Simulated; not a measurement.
Input of a run:

File input.yaml:

```yaml
crystal:
  lattice:
    - [3.595635, 0.0, 0.0]
    - [0.0, 3.595635, 0.0]
    - [0.0, 0.0, 3.595635]
  atoms:
    - { symbol: Tl, position: [0.5, 0.5, 0.5] }
    - { symbol: S, position: [0.0, 0.0, 0.0] }
kpoints:
  mp_grid: { grid: [7, 7, 7] }
scf:
  occupations: { method: gaussian, width: 0.1 }
hamiltonian:
  xc: lda
  pseudopotentials: { kind: all_electron, lapw: { basis_error: 0.001 } }
output:
  forces: true
  stress: true
  eigenvalues: true
```

Potentials or basis: all-electron LAPW, scalar-relativistic.

The run is started by

```bash
$ dft run input.yaml --threads 1 --pin off --max-ram 3072MiB --backend cpu --events-out ev --progress --plain --runs-dir out
```

(1) What does it give for the pressure?

(2) Estimate the band gap on the k mesh.

Answers

(1) -5.3 GPa.

(2) none (metal or under the smearing width).

Cost: the LDA single point behind this (2 atoms in its input) took 7.9 s of wall time on one thread of Intel Xeon at 2.7 GHz, with a peak memory of 0.28 GiB. The host was shared with other jobs. The program was a development build.
